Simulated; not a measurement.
A run on Th₃P₄

```yaml
crystal:
  lattice:
    - [-4.3, 4.3, 4.3]
    - [4.3, -4.3, 4.3]
    - [4.3, 4.3, -4.3]
  atoms:
    - { symbol: Th, position: [0.25, 0.625, 0.375] }
    - { symbol: Th, position: [0.375, 0.25, 0.625] }
    - { symbol: Th, position: [0.75, 0.875, 0.125] }
    - { symbol: Th, position: [0.125, 0.75, 0.875] }
    - { symbol: Th, position: [0.625, 0.375, 0.25] }
    - { symbol: Th, position: [0.875, 0.125, 0.75] }
    - { symbol: P, position: [0.166, 0.166, 0.166] }
    - { symbol: P, position: [0.834, 0.5, 0.0] }
    - { symbol: P, position: [0.5, 0.0, 0.334] }
    - { symbol: P, position: [0.0, 0.834, 0.5] }
    - { symbol: P, position: [0.334, 0.5, 0.0] }
    - { symbol: P, position: [0.666, 0.666, 0.666] }
    - { symbol: P, position: [0.0, 0.334, 0.5] }
    - { symbol: P, position: [0.5, 0.0, 0.834] }
kpoints:
  mp_grid: { grid: [5, 5, 5] }
scf:
  occupations: { method: fermi_dirac, width: 0.02 }
  lower_state_search: "off"
hamiltonian:
  xc: pbe
  pseudopotentials: { kind: paw, source: jth }
output:
  forces: true
  stress: true
  populations: true
  efg: { contact_densities: true }
```

```sh
dft run input.yaml --threads 1 --pin off --max-ram 3072MiB --backend cpu --events-out ev --progress --plain --runs-dir out
```

(1) What happens when this input is run?

Results:

(1) The program refused the input. The program says:

```
Error: no pseudopotential record for Th at <dir> Nothing was run.
  By this build's list the table `kind: paw`, `source: jth` of `hamiltonian.pseudopotentials` has no Th in this build's library.
Fix: take Th from another table that serves this run, or name a record of your own for Th alone.
  `kind`, and `accuracy` or `source` (`level` with this project's own files alone, `core` of norm-conserving files with no table named), under `hamiltonian.pseudopotentials` apply to every element of the deck. For PBE this build's library has files of Th, which may not all serve this run, under
    kind: paw      source: dft (the limits of `source: dft`: that key's Limitations) …
```

Against a sound input the change was `hamiltonian.pseudopotentials`: {kind: paw} → {kind: paw, source: jth}; `scf.lower_state_search`: not typed → off. The message points to `hamiltonian.pseudopotentials`.

With the sound settings the run converges and gives V_zz (10²¹ V/m²) Th -5.09 (η 0.00), P -0.74 (η 0.00). The largest force is 0.3 eV/Å, so the atoms aren't at the calculated equilibrium and relaxing them would move these values. Spin–orbit coupling is left out, which shifts gradients on Th by tens of per cent. With a gap of 0.2 eV on this mesh, small gradients can still move by 0.1 × 10²¹ V/m² or more as the k-mesh gets denser.
